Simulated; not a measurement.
# TiS under changes of volume

One of the cells (14.870 Å³/atom); the others are scaled copies at fixed shape and fractional positions:

```
Ti S
1.0
     3.26717    0.00000    0.00000
    -1.63359    2.82945    0.00000
     0.00000    0.00000    3.21706
Ti S
1 1
Direct
  0.66667 0.33333 0.00000
  0.00000 0.00000 0.50000
```

The cell comes from a database or a generator and needn't be the stable form of this composition.

* Program: an electronic-structure code
* Functional: PBE
* Potentials or basis: all-electron LAPW, scalar-relativistic
* Cutoff: 265 eV (chosen from the basis error)
* Basis error allowed: 0.0005 eV/atom
* k mesh: 9 × 9 × 8
* Occupations: fermi-dirac, width 0.05 eV
* Spin: no spin polarisation

```tsv
volume (Å³/atom)	energy over the lowest point (meV/atom)	pressure (GPa)
13.978	27.96	10.4
14.275	12.24	6.6
14.572	3.15	3.2
14.870	0.00	0.2
15.167	?	?
15.465	9.17	-4.9
15.762	20.44	-7.1
```

Q: What does the run at 15.167 Å³/atom give?

A: Energy over the lowest point 2.19 meV/atom; pressure -2.5 GPa.

Worked out: A Birch-Murnaghan fit of order 3 (a polynomial in V^(-2/3)) to the other rows has its minimum at 14.89 Å³/atom with B0 = V·E''(V) = 143 GPa and B' = 4.4 at fixed shape and positions, which overstates the stiffness. It gives 2.18 meV/atom at 15.167 Å³/atom, against the run's 2.19, and -dE/dV = -2.5 GPa, against -2.5.

Energies are extrapolated to zero smearing.

Run times: 7 timed runs behind this (PBE single point; inputs of 2 atoms) needed 8.1 to 9.7 s of wall time each (median 9.2 s), on one thread of Intel Xeon 6975P-C (Granite Rapids). Launch command: `dft run input.yaml --threads 1 --pin off --max-ram 2560MiB --backend cpu --events-out ev --progress --plain --runs-dir out`. The hosts were shared, and the program was a development build.
